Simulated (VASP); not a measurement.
Write the native input for VASP 6.6.1 that does the following.

| Property | Result |
| --- | --- |
| Task | single point |
| Functional | HSE06 |
| Potentials or basis | VASP PAW PBE potentials, release 64 (Hg, S) |
| Cutoff | 520 eV |
| k mesh | 4 × 4 × 4 |
| Occupations | fermi-dirac, width 0.05 eV |
| Spin | spin-orbit coupling, no magnetisation |
| Grid for exact exchange (PRECFOCK) | Fast |
| Screening parameter | 0.2 1/A |
| Further INCAR settings | ALGO = Normal; EDIFF = 1e-07; NBANDS = 30 |

HgS:

```
Hg S
1.0
     0.00000    2.92585    2.92585
     2.92585    0.00000    2.92585
     2.92585    2.92585    0.00000
Hg S
1 1
Direct
  0.00000 0.00000 0.00000
  0.75000 0.75000 0.75000
```

Measurements of this composition are mostly on another form, of space group No. 152.

One way to write it, as run:

POSCAR

```
HgS
1.0
    0.0000000000      2.9258500000      2.9258500000
    2.9258500000      0.0000000000      2.9258500000
    2.9258500000      2.9258500000      0.0000000000
Hg S
1 1
Direct
    0.0000000000      0.0000000000      0.0000000000
    0.7500000000      0.7500000000      0.7500000000
```

INCAR.step1

```
SYSTEM = HgS
  PREC = Accurate
  ENCUT = 520
  EDIFF = 1E-5
  ISMEAR = -1
  SIGMA = 0.05
  LREAL = .False.
  LASPH = .True.
  NELM = 80
  ALGO = Normal
  ISIF = 2
  LWAVE = .True.
  LCHARG = .False.
  MAGMOM = 0 0 0 0 0 0
  LORBIT = 11
  LSORBIT = .True.
  GGA_COMPAT = .False.
  NBANDS = 30
  GGA = PE
```

INCAR.step2

```
SYSTEM = HgS
  PREC = Accurate
  ENCUT = 520
  EDIFF = 1E-7
  ISMEAR = -1
  SIGMA = 0.05
  LREAL = .False.
  LASPH = .True.
  NELM = 80
  ALGO = Normal
  ISIF = 2
  LWAVE = .False.
  LCHARG = .False.
  MAGMOM = 0 0 0 0 0 0
  LORBIT = 11
  LSORBIT = .True.
  GGA_COMPAT = .False.
  GGA = PE
  LHFCALC = .True.
  HFSCREEN = 0.2
  PRECFOCK = Fast
  NBANDS = 30
  ISTART = 1
```

KPOINTS

```
Automatic mesh
0
Gamma
  4 4 4
  0 0 0
```

Potentials or basis: VASP PAW PBE potentials, release 64 (Hg, S).

Launch:

```sh
$ cat potpaw_PBE.64/Hg/POTCAR potpaw_PBE.64/S/POTCAR > POTCAR
$ cp INCAR.step1 INCAR
$ mpirun -np 1 vasp_ncl > vasp.out
$ cp INCAR.step2 INCAR
$ mpirun -np 1 vasp_ncl > vasp.out
```

Results of the run:

```yaml
Pressure: 2.3 GPa
Valence_electrons_inside_the_program's_atomic_spheres: Hg 10.51; S 3.69
```

Caveat: the k mesh is coarse (spacing up to 0.46 Å⁻¹), so the values aren't converged, least of all with exact exchange; the PAW data sets were made with another functional, which shifts forces and pressure a little.

Run time: 8.9 min on 1 thread of AMD EPYC 9R45 96-Core Processor (Zen 5), with other jobs on the host, peak memory 0.38 GiB.
